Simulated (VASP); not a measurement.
# SnS (F-43m) in VASP: a series of runs

Runs on SnS. Level: PBEsol. Tasks: single point.

Everything below comes from runs of VASP 6.6.1. Logs are shortened: lines on timing, memory, paths and dates and some standing lists are left out, and cuts for length are marked.

## Step 1: The structure

It takes space group F-43m (No. 216, cubic). Conventional cell: a = 6.530 Å, b = 6.530 Å, c = 6.530 Å, α = 90.00°, β = 90.00°, γ = 90.00°. Sn (site symmetry -43m) has 4 S at 2.83 Å as nearest neighbours. S (site symmetry -43m) has 4 Sn at 2.83 Å as nearest neighbours.

Measurements of this composition are mostly on another form, of space group No. 62.

## Step 2: Single point, PBEsol, spin-orbit coupling, no magnetisation

INCAR reads:

```
PREC = Accurate
ENCUT = 400
EDIFF = 1E-5
ISMEAR = 0
SIGMA = 0.02
LREAL = F
LASPH = T
NELM = 100
ALGO = Normal
ISIF = 2
LWAVE = F
LCHARG = F
MAGMOM = 0 0 0 0 0 0
LORBIT = 11
LSORBIT = T
GGA_COMPAT = F
GGA = PS
NBANDS = 36
```

KPOINTS reads:

```
Automatic mesh
0
Gamma
  6 6 6
```

POSCAR reads:

```
SnS
1.0
    0.0000000000      3.2651420000      3.2651420000
    3.2651420000      0.0000000000      3.2651420000
    3.2651420000      3.2651420000      0.0000000000
Sn S
1 1
Direct
    0.0000000000      0.0000000000      0.0000000000
    0.2500000000      0.2500000000      0.2500000000
```

Potentials or basis: VASP PAW PBE potentials, release 64 (Sn_d, S).

Run with:

```bash
cat potpaw_PBE.64/Sn_d/POTCAR potpaw_PBE.64/S/POTCAR > POTCAR
mpirun -np 1 vasp_ncl > vasp.out
```

OUTCAR:

```text
PREC = Accurate
   ENCUT = 400
   EDIFF = 1E-5
   ISMEAR = 0
   LREAL = F
   LASPH = T
   NELM = 100
   ISIF = 2
   LORBIT = 11
   LSORBIT = T
   GGA = PS

 Found     22 irreducible k-points:

 Following reciprocal coordinates:
            Coordinates               Weight
  0.000000  0.000000  0.000000      1.000000
  0.166667  0.000000  0.000000      4.000000
 -0.166667  0.000000  0.000000      4.000000
  0.333333  0.000000  0.000000      4.000000
 -0.333333  0.000000  0.000000      4.000000
  0.500000  0.000000  0.000000      4.000000
   k-points           NKPTS =     22   k-points in BZ     NKDIM =     22   number of bands    NBANDS=     36
   number of dos      NEDOS =    301   number of ions     NIONS =      2
   total plane-waves  NPLWV =  27000
   dimension x,y,z NGX =    30 NGY =   30 NGZ =   30
   dimension x,y,z NGXF=    60 NGYF=   60 NGZF=   60
   ions per type =               1   1
   NGX,Y,Z   is equivalent  to a cutoff of  10.80, 10.80, 10.80 a.u.
   NGXF,Y,Z  is equivalent  to a cutoff of  21.60, 21.60, 21.60 a.u.
 SYSTEM =  unknown system
   PREC   = accura    normal or accurate (medium, high low for compatibility)
   ISTART =      0    job   : 0-new  1-cont  2-samecut
   ICHARG =      2    charge: 1-file 2-atom 10-const
   ISPIN  =      1    spin polarized calculation?
   LNONCOLLINEAR =      T non collinear calculations
   LSORBIT =      T    spin-orbit coupling
   LASPH  =      T    aspherical Exc in radial PAW
   ENCUT  =  400.0 eV  29.40 Ry    5.42 a.u.   7.53  7.53  7.53*2*pi/ulx,y,z
   NELM   =    100;   NELMIN=  2; NELMDL= -5     # of ELM steps
   EDIFF  = 0.1E-04   stopping-criterion for ELM
   LREAL  =      F    real-space projection
   EDIFFG = 0.1E-03   stopping-criterion for IOM
   NSW    =      0    number of steps for IOM
   IBRION =     -1    ionic relax: 0-MD 1-quasi-New 2-CG
   NFREE  =      0    steps in history (QN), initial steepest desc. (CG)
   ISIF   =      2    stress and relaxation
   ISYM   =      2    0-nonsym 1-usesym 2-fastsym
   POTIM  = 0.5000    time-step for ionic-motion
   TEBEG  =    0.0;   TEEND  =   0.0 temperature during run
   PSTRESS=    0.0 pullay stress
   NELECT =      20.0000    total number of electrons
   NUPDOWN=      -1.0000    fix difference up-down
   EMIN   =  10.00;   EMAX   =-10.00  energy-range for DOS
   EFERMI =   0.00;   METHOD = LEGACY
   ISMEAR =     0;   SIGMA  =   0.02  broadening in eV -4-tet -1-fermi 0-gaus
   EFERMI_NEDOS =   21; number of points for ismear=-14 and -15
   IALGO  =     38    algorithm
   IMIX   =      4    mixing-type and parameters
     AMIX     =   0.40;   BMIX     =  1.00
[... 263 lines left out ...]
  external PRESSURE =     -17.5031840 kB  Pullay stress =       0.0000000 kB

 VOLUME and BASIS-vectors are now :
 -----------------------------------------------------------------------------
  energy-cutoff  :      400.00
  volume of cell :       69.62
      direct lattice vectors                 reciprocal lattice vectors
     0.000000000  3.265142000  3.265142000    -0.153132697  0.153132697  0.153132697
     3.265142000  0.000000000  3.265142000     0.153132697 -0.153132697  0.153132697
     3.265142000  3.265142000  0.000000000     0.153132697  0.153132697 -0.153132697

 POSITION                                       TOTAL-FORCE (eV/Angst)
 -----------------------------------------------------------------------------------
      0.00000      0.00000      0.00000        -0.000000     -0.000000     -0.000000
      1.63257      1.63257      1.63257         0.000000      0.000000      0.000000
 -----------------------------------------------------------------------------------
    total drift:                                0.000001      0.000001      0.000001

  FREE ENERGIE OF THE ION-ELECTRON SYSTEM (eV)
  ---------------------------------------------------
  free  energy   TOTEN  =        -8.8698891146 eV

  energy  without entropy=       -8.8698891146  energy(sigma->0) =       -8.86988911

 Spin-Orbit-Coupling matrix elements

 Ion:    1  E_soc:     -0.0819041
 l=   1
     0.0000000    -0.0075120    -0.0075120
    -0.0075120     0.0000000    -0.0075120
    -0.0075120    -0.0075120     0.0000000
 l=   2
     0.0000000    -0.0012385     0.0000000    -0.0012385    -0.0049003
    -0.0012385     0.0000000    -0.0036752    -0.0012385    -0.0012251
     0.0000000    -0.0036752     0.0000000    -0.0036752     0.0000000
    -0.0012385    -0.0012385    -0.0036752     0.0000000    -0.0012251
    -0.0049003    -0.0012251     0.0000000    -0.0012251     0.0000000
 l=   3
     0.0000000     0.0000000     0.0000000     0.0000000     0.0000000     0.0000000     0.0000000
     0.0000000     0.0000000     0.0000000     0.0000000     0.0000000     0.0000000     0.0000000
     0.0000000     0.0000000     0.0000000     0.0000000     0.0000000     0.0000000     0.0000000
     0.0000000     0.0000000     0.0000000     0.0000000     0.0000000     0.0000000     0.0000000
     0.0000000     0.0000000     0.0000000     0.0000000     0.0000000     0.0000000     0.0000000
     0.0000000     0.0000000     0.0000000     0.0000000     0.0000000     0.0000000     0.0000000
     0.0000000     0.0000000     0.0000000     0.0000000     0.0000000     0.0000000     0.0000000

 Ion:    2  E_soc:     -0.0032538
 l=   1
     0.0000000    -0.0005423    -0.0005423
    -0.0005423     0.0000000    -0.0005423
    -0.0005423    -0.0005423     0.0000000
 l=   2
     0.0000000     0.0000000     0.0000000     0.0000000     0.0000000
     0.0000000     0.0000000     0.0000000     0.0000000     0.0000000
     0.0000000     0.0000000     0.0000000     0.0000000     0.0000000
     0.0000000     0.0000000     0.0000000     0.0000000     0.0000000
     0.0000000     0.0000000     0.0000000     0.0000000     0.0000000
 l=   3
     0.0000000     0.0000000     0.0000000     0.0000000     0.0000000     0.0000000     0.0000000
     0.0000000     0.0000000     0.0000000     0.0000000     0.0000000     0.0000000     0.0000000
     0.0000000     0.0000000     0.0000000     0.0000000     0.0000000     0.0000000     0.0000000
     0.0000000     0.0000000     0.0000000     0.0000000     0.0000000     0.0000000     0.0000000
     0.0000000     0.0000000     0.0000000     0.0000000     0.0000000     0.0000000     0.0000000
     0.0000000     0.0000000     0.0000000     0.0000000     0.0000000     0.0000000     0.0000000
     0.0000000     0.0000000     0.0000000     0.0000000     0.0000000     0.0000000     0.0000000

 total charge

# of ion       s       p       d       tot
------------------------------------------
    1        1.414   0.632   9.975  12.021
    2        1.365   2.273   0.000   3.638
--------------------------------------------------
tot          2.779   2.906   9.975  15.659

 magnetization (x)

# of ion       s       p       d       tot
------------------------------------------
    1        0.000  -0.000  -0.000  -0.000
    2       -0.000   0.000   0.000  -0.000
--------------------------------------------------
tot         -0.000  -0.000  -0.000  -0.000

 magnetization (y)

# of ion       s       p       d       tot
------------------------------------------
    1        0.000  -0.000  -0.000  -0.000
    2        0.000   0.000   0.000   0.000
--------------------------------------------------
tot          0.000  -0.000  -0.000  -0.000

 magnetization (z)

# of ion       s       p       d       tot
------------------------------------------
    1        0.000  -0.000  -0.000   0.000
    2        0.000   0.000   0.000   0.000
--------------------------------------------------
tot          0.000   0.000  -0.000   0.000
```

Wall time 32 s (1 thread of Intel Xeon 6975P-C (Granite Rapids), shared host); peak memory 0.29 GiB.

The run converged, but some of its settings lie outside the range that counts as converged, so its numbers aren't taken as properties of the crystal.

Results:

* Free energy: -8.8699 eV
* Pressure: -1.8 GPa
* Valence electrons inside the program's atomic spheres: Sn 12.02; S 3.64

Caveat: the PAW data sets were made with another functional, which shifts forces and pressure a little.

## Step 3: Single point, PBEsol, spin-orbit coupling, no magnetisation

INCAR, as its differences from that of step 2:

```diff
@@ -2,6 +2,6 @@
 ENCUT = 400
-EDIFF = 1E-5
+EDIFF = 1E-7
 ISMEAR = 0
 SIGMA = 0.02
-LREAL = F
+LREAL = Auto
 LASPH = T
```

KPOINTS is that of step 2.

POSCAR is that of step 2.

Potentials or basis: VASP PAW PBE potentials, release 64 (Sn_d, S).

Run with:

```bash
cat potpaw_PBE.64/Sn_d/POTCAR potpaw_PBE.64/S/POTCAR > POTCAR
mpirun -np 1 vasp_ncl > vasp.out
```

Wall time 55 s (1 thread of Intel Xeon 6975P-C (Granite Rapids), shared host); peak memory 0.29 GiB.

The run converged, but some of its settings lie outside the range that counts as converged, so its numbers aren't taken as properties of the crystal.

What came out:

```
Free energy                                           : -8.8704 eV
Pressure                                              : -1.8 GPa
Valence electrons inside the program's atomic spheres : Sn 12.02; S 3.64
```

Caveat: the PAW data sets were made with another functional, which shifts forces and pressure a little.

## Step 4: Single point, PBEsol, spin-orbit coupling, no magnetisation

INCAR, as its differences from that of step 3:

```diff
@@ -4,4 +4,4 @@
 ISMEAR = 0
-SIGMA = 0.02
-LREAL = Auto
+SIGMA = 0.2
+LREAL = F
 LASPH = T
```

KPOINTS is that of step 3.

POSCAR is that of step 3.

Potentials or basis: VASP PAW PBE potentials, release 64 (Sn_d, S).

Run with:

```bash
cat potpaw_PBE.64/Sn_d/POTCAR potpaw_PBE.64/S/POTCAR > POTCAR
mpirun -np 1 vasp_ncl > vasp.out
```

OUTCAR:

```text
PREC = Accurate
   ENCUT = 400
   EDIFF = 1E-7
   ISMEAR = 0
   LREAL = F
   LASPH = T
   NELM = 100
   ISIF = 2
   LORBIT = 11
   LSORBIT = T
   GGA = PS

 Found     22 irreducible k-points:

 Following reciprocal coordinates:
            Coordinates               Weight
  0.000000  0.000000  0.000000      1.000000
  0.166667  0.000000  0.000000      4.000000
 -0.166667  0.000000  0.000000      4.000000
  0.333333  0.000000  0.000000      4.000000
 -0.333333  0.000000  0.000000      4.000000
  0.500000  0.000000  0.000000      4.000000
   k-points           NKPTS =     22   k-points in BZ     NKDIM =     22   number of bands    NBANDS=     36
   number of dos      NEDOS =    301   number of ions     NIONS =      2
   total plane-waves  NPLWV =  27000
[... 357 lines left out ...]
     0.0000000     0.0000000     0.0000000     0.0000000     0.0000000     0.0000000     0.0000000
     0.0000000     0.0000000     0.0000000     0.0000000     0.0000000     0.0000000     0.0000000
     0.0000000     0.0000000     0.0000000     0.0000000     0.0000000     0.0000000     0.0000000
     0.0000000     0.0000000     0.0000000     0.0000000     0.0000000     0.0000000     0.0000000
     0.0000000     0.0000000     0.0000000     0.0000000     0.0000000     0.0000000     0.0000000
     0.0000000     0.0000000     0.0000000     0.0000000     0.0000000     0.0000000     0.0000000

 total charge

# of ion       s       p       d       tot
------------------------------------------
    1        1.412   0.634   9.975  12.020
    2        1.365   2.272   0.000   3.637
--------------------------------------------------
tot          2.777   2.906   9.975  15.657

 magnetization (x)

# of ion       s       p       d       tot
------------------------------------------
    1        0.000   0.000   0.000   0.000
    2       -0.000   0.000   0.000   0.000
--------------------------------------------------
tot          0.000   0.000   0.000   0.000

 magnetization (y)

# of ion       s       p       d       tot
------------------------------------------
    1        0.000   0.000   0.000   0.000
    2        0.000   0.000   0.000   0.000
--------------------------------------------------
tot          0.000   0.000   0.000   0.000

 magnetization (z)

# of ion       s       p       d       tot
------------------------------------------
    1       -0.000   0.000   0.000   0.000
    2        0.000   0.000   0.000   0.000
--------------------------------------------------
tot          0.000   0.000   0.000   0.000
```

It took 45 s on 1 thread of Intel Xeon 6975P-C (Granite Rapids), shared host; peak memory 0.29 GiB.

These settings aren't checked as converged: the numbers below hold their error.

What came out:

| Item | Value |
| --- | --- |
| Free energy | -8.8717 eV |
| Pressure | -1.9 GPa |
| Valence electrons inside the program's atomic spheres | Sn 12.02; S 3.64 |

Caveat: the PAW data sets were made with another functional, which shifts forces and pressure a little.

## Step 5: Single point, PBEsol, spin-orbit coupling, no magnetisation

INCAR, as its differences from that of step 4:

```diff
@@ -1,6 +1,6 @@
 PREC = Accurate
-ENCUT = 400
+ENCUT = 460
 EDIFF = 1E-7
 ISMEAR = 0
-SIGMA = 0.2
+SIGMA = 0.02
 LREAL = F
```

KPOINTS is that of step 4.

POSCAR is that of step 4.

Potentials or basis: VASP PAW PBE potentials, release 64 (Sn_d, S).

Run with:

```bash
cat potpaw_PBE.64/Sn_d/POTCAR potpaw_PBE.64/S/POTCAR > POTCAR
mpirun -np 1 vasp_ncl > vasp.out
```

OUTCAR:

```text
PREC = Accurate
   ENCUT = 460
   EDIFF = 1E-7
   ISMEAR = 0
   LREAL = F
   LASPH = T
   NELM = 100
   ISIF = 2
   LORBIT = 11
   LSORBIT = T
   GGA = PS

 Found     22 irreducible k-points:

 Following reciprocal coordinates:
            Coordinates               Weight
  0.000000  0.000000  0.000000      1.000000
  0.166667  0.000000  0.000000      4.000000
 -0.166667  0.000000  0.000000      4.000000
  0.333333  0.000000  0.000000      4.000000
 -0.333333  0.000000  0.000000      4.000000
  0.500000  0.000000  0.000000      4.000000
   k-points           NKPTS =     22   k-points in BZ     NKDIM =     22   number of bands    NBANDS=     36
   number of dos      NEDOS =    301   number of ions     NIONS =      2
   total plane-waves  NPLWV =  32768
[... 355 lines left out ...]
     0.0000000     0.0000000     0.0000000     0.0000000     0.0000000     0.0000000     0.0000000
     0.0000000     0.0000000     0.0000000     0.0000000     0.0000000     0.0000000     0.0000000
     0.0000000     0.0000000     0.0000000     0.0000000     0.0000000     0.0000000     0.0000000
     0.0000000     0.0000000     0.0000000     0.0000000     0.0000000     0.0000000     0.0000000
     0.0000000     0.0000000     0.0000000     0.0000000     0.0000000     0.0000000     0.0000000
     0.0000000     0.0000000     0.0000000     0.0000000     0.0000000     0.0000000     0.0000000

 total charge

# of ion       s       p       d       tot
------------------------------------------
    1        1.414   0.632   9.975  12.020
    2        1.365   2.275   0.000   3.639
--------------------------------------------------
tot          2.778   2.907   9.975  15.660

 magnetization (x)

# of ion       s       p       d       tot
------------------------------------------
    1       -0.000   0.000  -0.000  -0.000
    2       -0.000  -0.000   0.000  -0.000
--------------------------------------------------
tot         -0.000   0.000  -0.000  -0.000

 magnetization (y)

# of ion       s       p       d       tot
------------------------------------------
    1        0.000   0.000   0.000   0.000
    2        0.000  -0.000   0.000  -0.000
--------------------------------------------------
tot          0.000   0.000   0.000   0.000

 magnetization (z)

# of ion       s       p       d       tot
------------------------------------------
    1        0.000   0.000   0.000   0.000
    2       -0.000  -0.000   0.000  -0.000
--------------------------------------------------
tot          0.000  -0.000   0.000   0.000
```

Run time: 38 s. Hardware: 1 thread of Intel Xeon 6975P-C (Granite Rapids), shared host; peak memory 0.34 GiB.

These settings aren't checked as converged: the numbers below hold their error.

What came out:

```yaml
Free_energy: -8.8700 eV
Pressure: -1.8 GPa
Valence_electrons_inside_the_program's_atomic_spheres: Sn 12.02; S 3.64
```

Caveat: the PAW data sets were made with another functional, which shifts forces and pressure a little.
